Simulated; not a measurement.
# Energy ranking of B5W2 structures

Level of theory: DFT PBE, scalar-relativistic, plane waves, PAW. Settings: cutoff 420 eV, Γ-centred meshes spaced at most about 0.3 Å⁻¹, and about 0.25 Å⁻¹ or finer for metals (2π included), Gaussian smearing. No spin polarisation.

Formation energies are uncorrected and refer to the elements' standard structures at the same level.

Temperature and zero-point effects are left out. Only the structures computed here compete, so a lower one can exist. Spin–orbit coupling, which can matter for W, is left out.

Invented guesses and database cells were relaxed alike, and ends that match in structure were merged. ΔE counts from the first row. Coordination counts B atoms around W (those within 1.25 times the shortest such distance or 1.15 times the sum of covalent radii; a slash parts the counts of unlike sites). The ends were matched against large subsets of the Crystallography Open Database and the Materials Project, so a missing match doesn't prove that a structure is unreported.

| # | reached from | type and space group | atoms | Å³/atom | coordination | ΔE (meV/atom) | gap on mesh (eV) | in databases |
| --- | --- | --- | --- | --- | --- | --- | --- | --- |
| 1 | a cell as deposited in COD | R-3m (No. 166) | 7 | 8.5 | W 13 | 0 | 0.00 | COD |
| 2 | random cell | P4mm (No. 99) | 7 | 9.9 | W 8 | 440 | 0.00 | no match |
| 3 | random cell | P6/mmm (No. 191) | 7 | 11.4 | W 6 | 1052 | 0.00 | no match |
| 4 | random cell | F-43m (No. 216) | 7 | 11.6 | W 4/16 | 1177 | 0.00 | no match |

The lowest: Space group R-3m (No. 166), trigonal, a = 3.096 Å, c = 21.394 Å. B on a site of symmetry 3m is surrounded by 3 B at 1.83 Å, 3 B at 1.96 Å and 4 W at 2.32–2.35 Å; B on a second site of symmetry 3m has 3 B at 1.79 Å and 6 W at 2.39–2.46 Å; B on a site of symmetry -3m has 6 B at 1.83 Å and 6 W at 2.63 Å; around W lie 10 B at 2.32–2.46 Å and 3 B at 2.63 Å. Its energy over the elements is +0.25 eV/atom. A positive value: parting into the elements would lower its energy. It is a structure that the Crystallography Open Database (COD) lists.

```
B W
1.0
     1.54793    0.89370    7.13126
    -1.54793    0.89370    7.13126
     0.00000   -1.78739    7.13126
B W
5 2
Direct
  0.18526 0.18526 0.18526
  0.81474 0.81474 0.81474
  0.33103 0.33103 0.33103
  0.66897 0.66897 0.66897
  0.50000 0.50000 0.50000
  0.07666 0.07666 0.07666
  0.92334 0.92334 0.92334
```

The second: Space group P4mm (No. 99), tetragonal, a = 3.966 Å, c = 4.394 Å. B on a site of symmetry 2mm is surrounded by 6 B at 2.14–2.20 Å, 2 W at 2.15–2.24 Å and 4 B at 2.80 Å; B on a site of symmetry 4mm has 1 B at 1.71 Å, 4 B at 2.18 Å and 4 W at 2.34 Å; around B on a second site of symmetry 4mm lie 4 B at 2.20 Å and 4 W at 2.31 Å; around W lie 8 B at 2.15–2.45 Å and 4 W at 2.80 Å; 1 more site not described. Counting B atoms around W, the first has W 13 and the second has W 8. The first holds B–B nets (shortest 1.79 Å); the second holds B–B pairs (shortest 1.71 Å). Cells relaxed within their symmetry can be saddle points.

```
B W
1.0
     3.96558    0.00000    0.00000
     0.00000    3.96558    0.00000
     0.00000    0.00000    4.39368
B W
5 2
Cartesian
  1.9828 0.0000 2.2458
  0.0000 1.9828 2.2458
  0.0000 0.0000 1.3356
  1.9828 1.9828 1.2878
  0.0000 0.0000 3.0503
  1.9828 0.0000 0.0968
  0.0000 1.9828 0.0968
```

Some structure types and database cells were kept out of the candidates from the start, so a known form may be missing.
